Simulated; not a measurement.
# CrCuO2 (R-3m): the equilibrium volume, part 2 of 4

At what volume is CrCuO2 (R-3m) free of pressure?

DFT r²SCAN, scalar-relativistic, plane waves, PAW (the target; the first runs use scalar-relativistic PBE). The steps go on from the part before.

## Step 3: First run at r²SCAN

File input.yaml:

```yaml
crystal:
  lattice:
    - [1.5053652716, 0.8691230448, 5.7048726889]
    - [-1.5053652716, 0.8691230448, 5.7048726889]
    - [0.0, -1.7382460896, 5.704872689]
  atoms:
    - { symbol: Cr, position: [0.5, 0.5, 0.5], spin: 4.0 }
    - { symbol: Cu, position: [0.0, 0.0, 0.0], spin: 1.0 }
    - { symbol: O, position: [0.1084071269, 0.1084071269, 0.1084071269] }
    - { symbol: O, position: [0.8915928731, 0.8915928731, 0.8915928731] }
basis:
  ecutwfc: 500
  ecutrho_ratio: 4
kpoints:
  mp_grid: { grid: [10, 10, 10] }
hamiltonian:
  xc: r2scan
scf:
  occupations: { method: gaussian, width: 0.05 }
output:
  forces: true
  stress: true
  eigenvalues: true
  populations: true
magnetization:
  spin_polarized: true
relax:
  f_tol: 0.02
  max_steps: 40
  cell: { stress_tol: 0.2, fix: [volume] }
```

Launch:

```bash
dft run input.yaml --threads 4 --pin off --max-ram 7168MiB --backend cpu --events-out ev --progress --plain --runs-dir out
```

Log:

```text
Warning: RAYON_NUM_THREADS=4 ignored (pool sized by the plan → 4); use --threads N
basis.fft_grid_basis auto: the FFT boxes are laid along the combinations [[1, 0, -1], [0, 1, -1], [0, 0, 1]] of the cell's own vectors, 3.011, 3.011 and 5.964 Å long. The dense box has 24×24×45 points. Along the cell's own vectors, as sized, it would have 45×45×45, 3.52 times as many. Of the 12 symmetry operations that the crystal satisfies within crystal.symmetry.tolerance (time reversal apart; of a slab, those that keep its plane) the dense box along the cell's own vectors carries 12, and the one as laid loses 8 of those. basis.fft_grid_basis: typed keeps the cell's own vectors: state it where this run's energies or levels are differenced outside the engine with another run's, or held beside a run that keeps those vectors.
Engine: dft, aarch64-unknown-linux-gnu
Pseudopotentials: kind: paw
Pseudopotential: Cr, paw, valence charge 14, recommended cutoff 500 eV (meta_gga), Cr.paw
Pseudopotential: Cu, paw, valence charge 19, recommended cutoff 500 eV (meta_gga), Cu.paw
Pseudopotential: O, paw, valence charge 6, recommended cutoff 500 eV (meta_gga), O.paw
Functional definition: r2SCAN
  parameter k0 = 0.174
  parameter k1 = 0.065
  parameter a1 = 4.9479
  exchange = r2scan_x(k0 = k0, k1 = k1, a1 = a1)
  correlation = r2scan_c
Crystal: 4 atoms, lattice volume = 44.784 Å³
Basis set: ecut = 500 eV, 1155 PW (Γ), FFT grids on a1−a3, a2−a3, a3, exchange–correlation on 96×96×180 points (64 copies of the dense FFT grid, shifted against one another)
Bands: 30, of which v1, the nominal top of the filled ones, is band 23 counted from 1 (22 counted from 0)
Symmetry: 12 space group operations
Space group: R-3m (ITA 166), of the structure as read, at distance tolerance 3.6e-5 Å
Magnetic group: BNS 166.97 (UNI 1327), of the structure as read, at distance tolerance 3.6e-5 Å
k-points: 116 of 1000
Non-local potential: Cr, projectors of the file, l = 0: 3, l = 1: 2, l = 2: 3, l = 3: 1
Non-local potential: Cu, projectors of the file, l = 0: 3, l = 1: 2, l = 2: 3, l = 3: 1
Non-local potential: O, projectors of the file, l = 0: 2, l = 1: 2, l = 2: 1
PAW form: soft (Blöchl's): semilocal exchange-correlation on the pseudo side does not see the compensation charge
PAW frozen core: Cr, regenerated for the run's functional (the file was generated under x = pbe(κ = 0.804, μ = 0.2195149727645171), c = pbe(β = 0.06672455060314922))
PAW frozen core: Cu, regenerated for the run's functional (the file was generated under x = pbe(κ = 0.804, μ = 0.2195149727645171), c = pbe(β = 0.06672455060314922))
PAW frozen core: O, regenerated for the run's functional (the file was generated under x = pbe(κ = 0.804, μ = 0.2195149727645171), c = pbe(β = 0.06672455060314922))
PAW one-centre angular grid: Cr, 590 points (default); XC on 160 Gauss nodes
PAW one-centre angular grid: Cu, 590 points (default); XC on 160 Gauss nodes
PAW one-centre angular grid: O, 302 points (default); XC on 160 Gauss nodes
Initial density: superposition of atomic densities (chi_scale 0.1, normalization cell, long waves kept (reshape's long-wave potential 0.32 eV rms))
Starting moments: Σ|m| = 5 μB on 2 of 4 sites
Initial wavefunctions: pseudopotential atomic-orbital guess
Functional: x = r2scan, c = r2scan; τ floored in thin density (d = 2e-4 eV/Å³)
SCF iter   1: F=—  HF=-11151.732156 eV  |F-HF|=—  |Δ(HF+E_count)|=         —  Δρ=5.16e-2 (↑5.16e-2 ↓4.44e-2)  dr2=1.57e0  dr2_τ=5.27e-2  dr2_m=4.64e-1  M=3.000 μB ∫|m|=3.662 μB  β_m=0.75  ethr=3.10e-3  ⟨swp⟩=4.8  Hψ=23330  notcnv=0
Mixer restart at iter 1: flushing history
preconditioner: auto → none  [insulator: Δε(μ)=0.703 eV  Ē_g=12.293 eV  σ=0.050 eV  W_gap=1.00  n_scr=16 (ndim 8)  ℏωp=29.9 eV  f_vac=0.000  D(μ)=0.00/eV (n_scr^D=0)  ε∞_Penn≈6.9]
SCF iter   2: F=—  HF=-11152.534384 eV  |F-HF|=—  |Δ(HF+E_count)|=   8.02e-1  Δρ=3.38e-2 (↑3.38e-2 ↓2.71e-2)  dr2=6.17e-1  dr2_τ=1.07e-2  dr2_m=3.92e-2  M=3.000 μB ∫|m|=3.519 μB  β_m=1.00  ethr=3.10e-3  ⟨swp⟩=2.7  Hψ=15118  notcnv=0  defer=438  κ⁻¹=1.0e0(r=1)
SCF iter   3: F=—  HF=-11152.611411 eV  |F-HF|=—  |Δ(HF+E_count)|=   7.70e-2  Δρ=1.79e-2 (↑1.79e-2 ↓1.56e-2)  dr2=1.43e-1  dr2_τ=5.94e-3  dr2_m=1.79e-2  M=3.000 μB ∫|m|=3.330 μB  β_m=1.00  ethr=1.37e-3  ⟨swp⟩=2.0  Hψ=11612  notcnv=0  defer=434  κ⁻¹=5.1e-2(r=2)
SCF iter   4: F=—  HF=-11153.144647 eV  |F-HF|=—  |Δ(HF+E_count)|=         —  Δρ=1.51e-2 (↑1.42e-2 ↓1.51e-2)  dr2=5.55e-2  dr2_τ=4.56e-3  dr2_m=3.69e-2  M=3.000 μB ∫|m|=3.059 μB  β_m=1.00  ethr=3.18e-4  ⟨swp⟩=2.2  Hψ=10355  notcnv=0  defer=431
Mixer restart at iter 4: flushing history
SCF iter   5: F=—  HF=-11152.936449 eV  |F-HF|=—  |Δ(HF+E_count)|=   2.08e-1  Δρ=5.98e-3 (↑4.59e-3 ↓5.98e-3)  dr2=5.66e-2  dr2_τ=4.15e-4  dr2_m=5.41e-4  M=3.000 μB ∫|m|=3.062 μB  β_m=1.00  ethr=1.11e-4  ⟨swp⟩=2.0  Hψ=14638  notcnv=0  defer=436
SCF iter   6: F=—  HF=-11152.934210 eV  |F-HF|=—  |Δ(HF+E_count)|=   2.24e-3  Δρ=4.30e-3 (↑4.30e-3 ↓4.05e-3)  dr2=1.87e-2  dr2_τ=1.21e-4  dr2_m=6.03e-4  M=3.000 μB ∫|m|=3.068 μB  β_m=1.00  ethr=1.11e-4  ⟨swp⟩=2.3  Hψ=11498  notcnv=0  defer=436  κ⁻¹=1.0e0(r=1)
SCF iter   7: F=—  HF=-11152.931195 eV  |F-HF|=—  |Δ(HF+E_count)|=   3.02e-3  Δρ=7.83e-4 (↑6.21e-4 ↓7.83e-4)  dr2=3.78e-4  dr2_τ=2.63e-5  dr2_m=5.11e-5  M=3.000 μB ∫|m|=3.066 μB  β_m=1.00  ethr=4.15e-5  ⟨swp⟩=2.0  Hψ=11263  notcnv=0  defer=438  κ⁻¹=3.7e-2(r=2)
SCF iter   8: F=—  HF=-11152.931369 eV  |F-HF|=—  |Δ(HF+E_count)|=   1.74e-4  Δρ=8.16e-4 (↑7.54e-4 ↓8.16e-4)  dr2=6.54e-4  dr2_τ=7.68e-6  dr2_m=6.51e-7  M=3.000 μB ∫|m|=3.066 μB  β_m=1.00  ethr=8.41e-7  ⟨swp⟩=2.0  Hψ=11838  notcnv=0  defer=437  κ⁻¹=1.4e-3(r=3)
SCF iter   9: F=—  HF=-11152.931519 eV  |F-HF|=—  |Δ(HF+E_count)|=   1.50e-4  Δρ=4.05e-4 (↑4.05e-4 ↓3.97e-4)  dr2=1.61e-4  dr2_τ=2.66e-6  dr2_m=8.01e-7  M=3.000 μB ∫|m|=3.065 μB  β_m=1.00  ethr=8.41e-7  ⟨swp⟩=1.0  Hψ=7056  notcnv=0  defer=438  κ⁻¹=1.5e-4(r=4)
SCF iter  10: F=—  HF=-11152.931663 eV  |F-HF|=—  |Δ(HF+E_count)|=   1.44e-4  Δρ=7.04e-5 (↑7.04e-5 ↓5.71e-5)  dr2=3.25e-6  dr2_τ=1.34e-7  dr2_m=5.64e-8  M=3.000 μB ∫|m|=3.064 μB  β_m=1.00  ethr=3.58e-7  ⟨swp⟩=2.3  Hψ=11874  notcnv=0  defer=438  κ⁻¹=7.8e-6(r=5)
SCF iter  11: F=—  HF=-11152.931674 eV  |F-HF|=—  |Δ(HF+E_count)|=   1.10e-5  Δρ=6.14e-5 (↑6.14e-5 ↓4.90e-5)  dr2=3.73e-6  dr2_τ=1.31e-8  dr2_m=2.72e-8  M=3.000 μB ∫|m|=3.063 μB  β_m=1.00  ethr=7.22e-9  ⟨swp⟩=2.1  Hψ=11593  notcnv=0  defer=438  κ⁻¹=2.3e-6(r=6)
SCF iter  12: F=—  HF=-11152.931673 eV  |F-HF|=—  |Δ(HF+E_count)|=   2.56e-7  Δρ=2.11e-5 (↑2.11e-5 ↓1.38e-5)  dr2=2.76e-7  dr2_τ=6.44e-9  dr2_m=1.55e-8  M=3.000 μB ∫|m|=3.063 μB  β_m=1.00  ethr=7.22e-9  ⟨swp⟩=1.3  Hψ=7045  notcnv=0  defer=438  κ⁻¹=6.1e-7(r=7)
SCF iter  13: F=—  HF=-11152.931674 eV  |F-HF|=—  |Δ(HF+E_count)|=   6.34e-7  Δρ=1.50e-5 (↑1.50e-5 ↓1.06e-5)  dr2=1.86e-7  dr2_τ=4.62e-10  dr2_m=2.29e-9  M=3.000 μB ∫|m|=3.063 μB  β_m=1.00  ethr=6.13e-10  ⟨swp⟩=2.1  Hψ=10565  notcnv=0  defer=438  κ⁻¹=4.5e-8(r=8)
SCF iter  14: F=-11152.931674 eV  HF=-11152.931674 eV  |F-HF|=5.32e-8  |Δ(HF+E_count)|=   7.98e-8  Δρ=3.44e-6 (↑3.44e-6 ↓1.77e-6)  dr2=6.32e-9  dr2_τ=4.56e-11  dr2_m=5.00e-10  M=3.000 μB ∫|m|=3.063 μB  ethr=2.22e-10  ⟨swp⟩=7.1  Hψ=25875  notcnv=0
SCF 1 converged in 14 iterations: F = -11152.931674 eV  dr2 = 6.32e-9
relax step   1: F+E_penalty+E_count = -11152.93167423 eV  Δ(F+E_penalty+E_count) = +0.000e0 eV  max|allowed force component| = 8.664e-2 eV/Å  Δτ_max = 0.0000 Å  P = -4.296 GPa  Ω = 44.784 Å³  fix = [volume]  reactions: volume -4.296 GPa  (14 SCF iters, dr2 threshold 1.00e-7 eV, accepted)
[... 12 lines left out ...]
relax step   2: F+E_penalty+E_count = -11152.93225644 eV  Δ(F+E_penalty+E_count) = -5.822e-4 eV  max|allowed force component| = 7.236e-2 eV/Å  Δτ_max = 0.0004 Å  P = -4.169 GPa  Ω = 44.784 Å³  energy of the carried Pulay correction = -6.362e-18 eV  fix = [volume]  reactions: volume -4.169 GPa  (6 SCF iters, dr2 threshold 4.00e-7 eV, accepted)
[... 11 lines left out ...]
relax step   3: F+E_penalty+E_count = -11152.93262722 eV  Δ(F+E_penalty+E_count) = -3.708e-4 eV  max|allowed force component| = 3.759e-3 eV/Å  Δτ_max = 0.0015 Å  P = -4.068 GPa  Ω = 44.784 Å³  fix = [volume]  reactions: volume -4.068 GPa  (8 SCF iters, dr2 threshold 4.00e-7 eV, accepted)
[... 12 lines left out ...]
relax step   4: F+E_penalty+E_count = -11152.93262230 eV  Δ(F+E_penalty+E_count) = +4.915e-6 eV  max|allowed force component| = 3.742e-3 eV/Å  Δτ_max = 0.0000 Å  P = -4.068 GPa  Ω = 44.784 Å³  fix = [volume]  reactions: volume -4.068 GPa  stress off target by 1.19e-2 GPa on what of the cell is left free  SCF on the basis re-selected at this cell (its energy is not comparable with the rows above)  (8 SCF iters)
basis re-selected at this cell: Δ(F+E_penalty+E_count) = +4.915e-6 eV, ΔP = -0.000 GPa vs the last step (what re-selecting the basis moved, of the pressure what is left beyond the Pulay correction that the steps carried, after the strain that the cell walked since its last selection, with what the two solves' SCF thresholds leave and, on support functions, any second-order correction that the steps lacked; it is no measure of the basis error at this ecutwfc). This SCF's stress stands 1.19e-2 GPa from its target on what of the cell is left free (relax.cell.stress_tol is 2.00e-1 GPa) and its largest allowed force component is 3.74e-3 eV/Å (relax.f_tol is 2.00e-2 eV/Å): within both
SCF converged after 8 iterations
Stability not checked: this state was not tested for a lower state beside it, because the mixer in use, unlike msr1, does not test its closes by its own steps (another_mixer; see scf.mixing.algorithm and scf.lower_state_search)
Magnetization: 3.0000 μB (24.0000 up, 21.0000 down)
Absolute magnetization: 3.0670 μB (∫|ρ↑−ρ↓|, with the PAW one-centre terms)
Spin contamination: 0.0187 ħ² per cell (⟨S²⟩ above its minimum at these occupations)
Per-site moments (μB) at R_I (Å): [(2.4722421007419753, 0.827222988299229), (-0.0008922759504533035, 0.762138229112797), (0.005561997364692342, 0.762138229112797), (0.005561997364692141, 0.7621382291127984)]
Free energy (F): -11152.932622 eV
Harris-Foulkes:  -11152.932622 eV  (|F-HF|=1.00e-10)
Internal energy: -11152.932622 eV  (E = F + TS)
E sigma→0 (E₀):  -11152.932622 eV
Fermi energy:    11.831302 eV
--- Per-component energies (eV) ---
  E_band       = -739.204235
  E_kinetic    = 991.042205
  E_local      = -6994.840769  (includes V_loc(G=0)·N_el)
  E_nonlocal   = 577.264530
  E_hartree    = 3001.466170
  E_xc         = -365.087946
  E_vxc        = -530.499313  (∫ρ·V_xc dr)
  E_paw        = -3206.128445  (= ΣΔE_a)
  E_vpaw       = -819.366219  (= ΣTr[D̂ρ^β])
  E_aug_tail   = 0.002491  (compensation charges beyond the density's cutoff)
  E_vtau       = 34.260351  (kinetic-family band-sum trace: ∫τ·v_τ [+ j·A + Jᵃ·Aᵃ] dr)
  E_ewald      = -5156.013541
  E_core_change = -0.637317  (= ΣΔE_core)
  E_smearing   = -0.000000  (= −TS)
  E_closure    = -0.000000  (closes the sum)
  Σ components = -11152.932622   (vs F -11152.932622, Δ=0.00e0)
--- Forces (eV/Å), atoms counted from 1 ---
  atom   1  Cr     0.00000000     0.00000000     0.00000000
  atom   2  Cu    -0.00000000     0.00000000     0.00000000
  atom   3  O      0.00000000    -0.00000000    -0.00374207
  atom   4  O     -0.00000000     0.00000000     0.00374207
  max |Σ_I F_I| component: 4.34e-19 eV/Å
--- Stress (GPa, compression-positive) ---
       -4.073714       0.000000       0.000000
        0.000000      -4.073714       0.000000
        0.000000       0.000000      -4.055907
  P = ⅓ Tr σ = -4.0678 GPa (-40.678 kbar)
--- Band table (eV; the first three rows and the last of 232) ---
  k-point 0 ↑: bands = ["-104.4606", "-64.8497", "-60.4461", "-60.2281", "-60.2281", "-35.0567", "-34.9793", "-34.9793", "-10.0609", "-8.6053", "2.8898", "5.2564", "5.2564", "7.1124", "7.4538", "8.2215", "8.2215", "9.0520", "9.0520", "9.2064", "9.2064", "9.6907", "9.6907", "9.9417", "13.6165", "14.4055", "14.4055", "18.1897", "20.1679", "24.5443"]
[... 3 lines left out ...]
--- Relaxed structure (3 steps of the walk, 3 accepted, 1 SCFs on fresh bases) ---
  F+E_penalty+E_count = -11152.93262230 eV   max|allowed force component| = 3.742e-3 eV/Å   (the final SCF, on the basis selected at the relaxed cell)
  cell:  # Å, volume = 44.7837 Å³
    - [1.50807650242778, 0.8706883747442338, 5.684378605138075]
    - [-1.50807650242778, 0.8706883747442338, 5.684378605138075]
    - [-1.7785341828575961e-34, -1.7413767491614494, 5.684378605188164]
  atoms:
    - { symbol: Cr, position: [0.49999999999999983, 0.49999999999999983, 0.49999999999999983] }
    - { symbol: Cu, position: [4.75121107655575e-21, 4.751211076555617e-21, 4.751211077679744e-21] }
    - { symbol: O, position: [0.10834416896373786, 0.10834416896373786, 0.10834416896373787] }
    - { symbol: O, position: [0.891655831036262, 0.891655831036262, 0.8916558310362621] }
--- Löwdin populations: 4 sites ---
  site symbol       q [e]    m [muB]
     0     Cr     12.6965     2.8720
     1     Cu     18.4100     0.0379
     2      O      6.8498     0.0191
     3      O      6.8498     0.0191
  spilling = 0.004308 (of n_electrons = 45.000000)
```

Wall time 40 s (4 threads of Arm Neoverse V2, shared host); peak memory 0.72 GiB.

How the relaxation went:

| step | energy from step 1 (meV/atom) | largest force component (eV/Å) | pressure (GPa) | volume (Å³/atom) |
| --- | --- | --- | --- | --- |
| 1 | 0.0 | 0.087 | -4.30 | 11.196 |
| 2 | -0.1 | 0.072 | -4.17 | 11.196 |
| 3 | -0.2 | 0.004 | -4.07 | 11.196 |
| 4 | -0.2 | 0.004 | -4.07 | 11.196 |

Step 1 is the start. Step 4 repeats the geometry before it on a plane-wave basis chosen anew for the final cell, which leaves the energy as it was.

In short: volume 11.196 Å³/atom, pressure -4.07 GPa, gap on the mesh 1.67 eV, spin moments in the atoms' spheres Cr 2.47 μB.

(Part 2 of 4 ends here.)
